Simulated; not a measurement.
Crystal: MoW.

```
W Mo
1.0
     1.57928   -2.23430    0.00000
     1.57928    2.23430    0.00000
     0.00000    0.00000    4.48659
W Mo
1 1
Direct
  0.50000 0.50000 0.50000
  0.00000 0.00000 0.00000
```

The cell comes from a database or a generator and needn't be the stable form of this composition.

| Property | Result |
| --- | --- |
| Program | unnamed code |
| Task | relaxation of cell and atoms |
| Functional | HSE03 |
| Potentials or basis | built-in PAW |
| Cutoff | 420 eV (not typed: the program's choice for these potentials) |
| k mesh | 5 × 5 × 3 |
| Occupations | fermi-dirac, width 0.05 eV |
| Spin | no spin polarisation |

At the start: volume 15.83 Å³/atom.

Where does the relaxation end?

It ends after 4 steps and the volume is 15.66 Å³/atom (-1.1 %); space group Cmmm (No. 65, to 0.05 Å).

Step by step:
```tsv
step	energy change (eV)	largest force (eV/Å)	volume (Å³)
1	0.0000	0.0000	31.66
2	-0.0104	0.0000	31.31
3	-0.0108	0.0000	31.32
4	-0.0106	0.0000	31.32
```

Final structure:
```
CELL_PARAMETERS angstrom
1.57922 -2.24394 0.00000
1.57922 2.24394 0.00000
0.00000 0.00000 4.41864
ATOMIC_POSITIONS crystal
W 0.50000 0.50000 0.50000
Mo 0.00000 0.00000 0.00000
```

Caveat: the k mesh is coarse (spacing up to 0.49 Å⁻¹), so the values aren't converged, least of all with exact exchange; the plane-wave basis is chosen anew once the cell has moved, so the energies of steps on either side of that aren't comparable; the PAW data sets come from PBE, with cores solved anew for the run's functional, which leaves a small shift of forces and pressure.

Run time: the HSE03 cell relaxation behind this (2 atoms in its input) needed 54 s of wall time on 2 threads of Arm Neoverse V1, with a peak memory of 0.73 GiB. Launch command: `dft run input.yaml --threads 2 --pin off --max-ram 5632MiB --backend cpu --events-out ev --progress --plain --runs-dir out`. The host was shared, so the time is rough. The program was a development build.
